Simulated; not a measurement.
**TaN: equation of state**

How stiff is TaN, and at what volume does the pressure vanish? The cell is scaled evenly, atoms carried along, and solved with LAPW, PAW and all-electron datasets made for the crystal.

Computed with an electronic-structure code (DFT r²SCAN, scalar-relativistic, unless a step's input says otherwise).

**1. The structure to begin with**

It takes space group P-6m2 (No. 187, hexagonal). The conventional cell has a = 2.940 Å, b = 2.940 Å, c = 2.890 Å, α = 90.00°, β = 90.00°, γ = 120.00°. Ta (site symmetry -6m2) is surrounded by 6 N at 2.23 Å. N (site symmetry -6m2) is surrounded by 6 Ta at 2.23 Å.

As a file:

```
CELL_PARAMETERS angstrom
2.93994 0.00000 0.00000
-1.46997 2.54606 0.00000
0.00000 0.00000 2.89018
ATOMIC_POSITIONS crystal
Ta 0.00000 0.00000 0.50000
N 0.66667 0.33333 0.00000
```

The cell is one relaxed in the Materials Project, used as it stands.

Atoms are numbered in the order of the input: Ta1, N2.

**2. Volume × 0.9405, LAPW**

Input file input.yaml:

```yaml
crystal:
  lattice:
    - [2.8804370529, 0.0, 0.0]
    - [-1.4402185264, 2.4945316618, 0.0]
    - [0.0, 0.0, 2.8316772526]
  atoms:
    - { symbol: Ta, position: [0.0, 0.0, 0.5] }
    - { symbol: "N", position: [0.6666666667, 0.3333333333, 0.0] }
kpoints:
  mp_grid: { grid: [13, 13, 11] }
scf:
  occupations: { method: fermi_dirac, width: 0.05 }
hamiltonian:
  xc: r2scan
  pseudopotentials: { kind: all_electron, lapw: { basis_error: 0.001 } }
output:
  forces: true
  stress: true
  eigenvalues: true
```

The program printed (excerpt; [...] marks lines left out):

```text
LAPW: plane waves up to 9.792 Å⁻¹, error target 1.0e-3 eV per atom; small_component_spin mean_spin; N in spheres of 0.924 Å, 7 of its electrons in bands, Dirac shells []; Ta in spheres of 1.260 Å, 43 of its electrons in bands, Dirac shells []
[...]
Pseudopotentials: kind: all_electron
Pseudopotential: Ta, LAPW, valence charge 43, Koelling and Harmon's equation, gaussian nucleus
Pseudopotential: N, LAPW, valence charge 7, Koelling and Harmon's equation, gaussian nucleus
Functional definition: r2SCAN
[...]
Crystal: 2 atoms, lattice volume = 20.347 Å³
Basis set: ecut = 365.30310466061604 eV, 327 PW (Γ), exchange–correlation at level 3
Bands: 30, of which v1, the nominal top of the filled ones, is band 25 counted from 1 (24 counted from 0)
Symmetry: 12 space group operations
Space group: P-6m2 (ITA 187), of the structure as read, at distance tolerance 2.7e-5 Å
k-points: 126 of 1859 (time reversal used)
[...]
SCF iter   1: F=—  HF=-426109.980157 eV  |F-HF|=—  |Δ(HF+E_count)|=         —  Δρ=1.17e-1  dr2=3.02e0  dr2_τ=2.65e0  ethr=6.05e-3  ⟨swp⟩=2.0  Hψ=24070  notcnv=0
[...]
the basis was enlarged: its passes take 7.6 MiB over the memory plan, 1 of 1 planned eigensolver slots
[...]
SCF iter   8: F=-426109.152108 eV  HF=-426109.152108 eV  |F-HF|=1.97e-8  |Δ(HF+E_count)|=   1.47e-6  Δρ=1.82e-5  dr2=5.60e-8  dr2_τ=3.09e-8  ethr=3.58e-9  ⟨swp⟩=3.0  Hψ=11937  notcnv=0
[...]
SCF converged after 8 iterations
Free energy (F): -426109.152108 eV
[...]
E sigma→0 (E₀):  -426109.151918 eV
Entropy (-TS):   -0.000380 eV (-0.190 meV/atom)
Fermi energy:    27.036683 eV
[...]
--- Forces (eV/Å), atoms counted from 1 ---
  atom   1  Ta     0.00000000     0.00000000     0.00000000
  atom   2  N      0.00000000     0.00000000     0.00000000
[...]
--- Stress (GPa, compression-positive) ---
       22.292128       0.000000       0.000000
       -0.000000      22.292128       0.000000
        0.000000       0.000000      24.370364
  P = ⅓ Tr σ = 22.9849 GPa (229.849 kbar)
--- Band table (eV; the first three rows and the last of 126) ---
[...]
```

Run time: 96 s. Hardware: 1 thread, shared host.

In short: pressure 22.98 GPa; no gap.

**3. Volume × 0.9405, PAW**

input.yaml: that of step 2 with these lines changed.

```diff
@@ -14,3 +14,3 @@
   xc: r2scan
-  pseudopotentials: { kind: all_electron, lapw: { basis_error: 0.001 } }
+  pseudopotentials: { kind: paw }
 output:
@@ -19 +19,2 @@
   eigenvalues: true
+  efg: { contact_densities: true }
```

The program printed (excerpt; [...] marks lines left out):

```text
Ta: output.efg is read without spin–orbit coupling, which moves field gradients at and beside such atoms by some per cent and up to a factor of two; PAW files take it under magnetization.noncollinear and magnetization.spin_orbit
[...]
Pseudopotentials: kind: paw
Pseudopotential: Ta, paw, valence charge 13, recommended cutoff 500 eV (meta_gga)
Pseudopotential: N, paw, valence charge 5, recommended cutoff 500 eV (meta_gga)
[... 1 set-up line as earlier in the session ...]
[...]
Crystal: 2 atoms, lattice volume = 20.347 Å³
Basis set: ecut = 500 eV, 527 PW (Γ), exchange–correlation on 96×96×96 points (64 copies of the dense FFT grid, shifted against one another)
Bands: 13, of which v1, the nominal top of the filled ones, is band 9 counted from 1 (8 counted from 0)
[... 2 set-up lines as earlier in the session ...]
[...]
--- Forces (eV/Å), atoms counted from 1 ---
  atom   1  Ta     0.00000000     0.00000000     0.00000000
  atom   2  N      0.00000000     0.00000000     0.00000000
[...]
--- Stress (GPa, compression-positive) ---
       22.396834       0.000000       0.000000
        0.000000      22.396834       0.000000
        0.000000       0.000000      24.553664
  P = ⅓ Tr σ = 23.1158 GPa (231.158 kbar)
--- PAW observables at the nuclei: V_zz in 10²¹ V/m², potentials from the cell's mean, atoms counted from 1 ---
  atom   1  Ta V_zz =    +3.473300   η = 0.0000   by run symmetry: allowed
            electrostatic potential = -14503.119457 V   contact ρ = 8150680.786506 e/Å³
  atom   2  N  V_zz =    +0.026778   η = 0.0000   by run symmetry: allowed
            electrostatic potential = -531.082747 V   contact ρ = 1410.472517 e/Å³
--- Band table (eV; the first three rows and the last of 126) ---
  k-point 0: bands = ["-48.7247", "-14.3893", "-14.0904", "-14.0904", "2.3025", "16.4409", "16.4409", "16.8579", "18.2819", "24.4406", "25.5294", "25.5294", "26.1112"]
[...]
```

It took 18 s on 1 thread, shared host.

Read from it: pressure 23.12 GPa; no gap; Vzz Ta1 3.47 (η = 0.00), N2 0.03 (η = 0.00) (10²¹ V/m²).

**4. Volume × 0.9405, crystal datasets**

input.yaml: that of step 3 with these lines changed.

```diff
@@ -14,3 +14,3 @@
   xc: r2scan
-  pseudopotentials: { kind: paw }
+  pseudopotentials: { kind: all_electron, datasets: crystal }
 output:
```

The program printed (excerpt; [...] marks lines left out):

```text
[...]
band count auto-derived: 22 (N_el = 32.0; filled up to band 16; 20 by the electrons, moments and atoms)
Ta: output.efg is read without spin–orbit coupling, which moves field gradients at and beside such atoms by some per cent and up to a factor of two; PAW files take it under magnetization.noncollinear and magnetization.spin_orbit
[...]
[... 1 set-up line as earlier in the session ...]
Pseudopotential: Ta, paw, valence charge 27, recommended cutoff 480 eV (normal), Koelling and Harmon's equation, gaussian nucleus
Pseudopotential: N, paw, valence charge 5, recommended cutoff 480 eV (normal), Koelling and Harmon's equation, gaussian nucleus
[... 1 set-up line as earlier in the session ...]
[...]
Crystal: 2 atoms, lattice volume = 20.347 Å³
Basis set: ecut = 480 eV, 491 PW (Γ), exchange–correlation on 90×90×81 points (27 copies of the dense FFT grid, shifted against one another)
[...]
  atom   1  Ta     0.00000000     0.00000000     0.00000000
  atom   2  N     -0.00000000     0.00000000     0.00000000
[...]
--- Stress (GPa, compression-positive) ---
       22.302446       0.000000       0.000000
        0.000000      22.302446       0.000000
        0.000000       0.000000      24.386716
  P = ⅓ Tr σ = 22.9972 GPa (229.972 kbar)
--- PAW observables at the nuclei: V_zz in 10²¹ V/m², potentials from the cell's mean, atoms counted from 1 ---
  atom   1  Ta V_zz =    +3.886212   η = 0.0000   by run symmetry: allowed
            electrostatic potential = -14502.819087 V   contact ρ = 8134307.680226 e/Å³
  atom   2  N  V_zz =    +0.013778   η = 0.0000   by run symmetry: allowed
            electrostatic potential = -531.430691 V   contact ρ = 1410.534928 e/Å³
--- Band table (eV; the first three rows and the last of 126) ---
  k-point 0: bands = ["-43.2560", "-8.8987", "-8.6075", "-8.6075", "6.4704", "6.5481", "6.5481", "6.5490", "6.5490", "6.5605", "6.6435", "7.8705", "21.9512", "21.9512", "22.3642", "23.7972", "29.9571", "31.0304", "31.0304", "31.6185"]
[...]
```

It took 1.9 min on 1 thread, shared host.

Result: pressure 23.00 GPa; no gap; Vzz Ta1 3.89 (η = 0.00), N2 0.01 (η = 0.00) (10²¹ V/m²).

**5. Volume × 0.98, LAPW**

Input file input.yaml:

```yaml
crystal:
  lattice:
    - [2.920210428, 0.0, 0.0]
    - [-1.460105214, 2.5289764151, 0.0]
    - [0.0, 0.0, 2.8707773473]
  atoms:
    - { symbol: Ta, position: [0.0, 0.0, 0.5] }
    - { symbol: "N", position: [0.6666666667, 0.3333333333, 0.0] }
kpoints:
  mp_grid: { grid: [13, 13, 11] }
scf:
  occupations: { method: fermi_dirac, width: 0.05 }
hamiltonian:
  xc: r2scan
  pseudopotentials: { kind: all_electron, lapw: { basis_error: 0.001 } }
output:
  forces: true
  stress: true
  eigenvalues: true
```

The program printed (excerpt; [...] marks lines left out):

```text
LAPW: plane waves up to 9.641 Å⁻¹, error target 1.0e-3 eV per atom; small_component_spin mean_spin; N in spheres of 0.939 Å, 7 of its electrons in bands, Dirac shells []; Ta in spheres of 1.276 Å, 43 of its electrons in bands, Dirac shells []
[...]
[... 4 set-up lines as earlier in the session ...]
[...]
Crystal: 2 atoms, lattice volume = 21.201 Å³
Basis set: ecut = 354.11431628304024 eV, 315 PW (Γ), exchange–correlation at level 3
Bands: 30, of which v1, the nominal top of the filled ones, is band 25 counted from 1 (24 counted from 0)
[... 1 set-up line as earlier in the session ...]
Space group: P-6m2 (ITA 187), of the structure as read, at distance tolerance 2.8e-5 Å
[...]
the basis was enlarged: its passes take 8.0 MiB over the memory plan, 1 of 1 planned eigensolver slots
[...]
SCF iter   8: F=-426109.227438 eV  HF=-426109.227438 eV  |F-HF|=1.26e-8  |Δ(HF+E_count)|=   1.14e-5  Δρ=2.11e-5  dr2=8.69e-8  dr2_τ=3.86e-8  ethr=6.18e-9  ⟨swp⟩=3.0  Hψ=11978  notcnv=0
[...]
SCF converged after 8 iterations
Free energy (F): -426109.227438 eV
[...]
E sigma→0 (E₀):  -426109.227240 eV
Entropy (-TS):   -0.000397 eV (-0.198 meV/atom)
Fermi energy:    25.874843 eV
[...]
--- Forces (eV/Å), atoms counted from 1 ---
  atom   1  Ta    -0.00000000     0.00000000     0.00000000
  atom   2  N      0.00000000     0.00000000     0.00000000
[...]
--- Stress (GPa, compression-positive) ---
        5.794901      -0.000000       0.000000
        0.000000       5.794901       0.000000
        0.000000       0.000000       6.009318
  P = ⅓ Tr σ = 5.8664 GPa (58.664 kbar)
--- Band table (eV; the first three rows and the last of 126) ---
[...]
```

It took 96 s on 1 thread, shared host.

Result: pressure 5.87 GPa; no gap.

**6. Volume × 0.98, PAW**

input.yaml: that of step 5 with these lines changed.

```diff
@@ -14,3 +14,3 @@
   xc: r2scan
-  pseudopotentials: { kind: all_electron, lapw: { basis_error: 0.001 } }
+  pseudopotentials: { kind: paw }
 output:
@@ -19 +19,2 @@
   eigenvalues: true
+  efg: { contact_densities: true }
```

The program printed (excerpt; [...] marks lines left out):

```text
Ta: output.efg is read without spin–orbit coupling, which moves field gradients at and beside such atoms by some per cent and up to a factor of two; PAW files take it under magnetization.noncollinear and magnetization.spin_orbit
[...]
[... 4 set-up lines as earlier in the session ...]
[...]
Crystal: 2 atoms, lattice volume = 21.201 Å³
Basis set: ecut = 500 eV, 539 PW (Γ), exchange–correlation on 96×96×96 points (64 copies of the dense FFT grid, shifted against one another)
Bands: 13, of which v1, the nominal top of the filled ones, is band 9 counted from 1 (8 counted from 0)
[... 2 set-up lines as earlier in the session ...]
[...]
--- Forces (eV/Å), atoms counted from 1 ---
  atom   1  Ta     0.00000000     0.00000000     0.00000000
  atom   2  N      0.00000000     0.00000000     0.00000000
[...]
--- Stress (GPa, compression-positive) ---
        5.734230       0.000000       0.000000
       -0.000000       5.734230       0.000000
        0.000000       0.000000       5.991868
  P = ⅓ Tr σ = 5.8201 GPa (58.201 kbar)
--- PAW observables at the nuclei: V_zz in 10²¹ V/m², potentials from the cell's mean, atoms counted from 1 ---
  atom   1  Ta V_zz =    +4.074303   η = 0.0000   by run symmetry: allowed
            electrostatic potential = -14501.643010 V   contact ρ = 8150672.150052 e/Å³
  atom   2  N  V_zz =    +0.085918   η = 0.0000   by run symmetry: allowed
            electrostatic potential = -529.833237 V   contact ρ = 1410.588798 e/Å³
--- Band table (eV; the first three rows and the last of 126) ---
  k-point 0: bands = ["-49.7859", "-15.4555", "-15.1818", "-15.1818", "1.6729", "15.6892", "15.6892", "16.1103", "17.3854", "23.1772", "24.3806", "24.3806", "24.9182"]
[...]
```

Run time: 15 s. Hardware: 1 thread, shared host.

Result: pressure 5.82 GPa; no gap; Vzz Ta1 4.07 (η = 0.00), N2 0.09 (η = 0.00) (10²¹ V/m²).

(Part 1 of 2 ends here.)
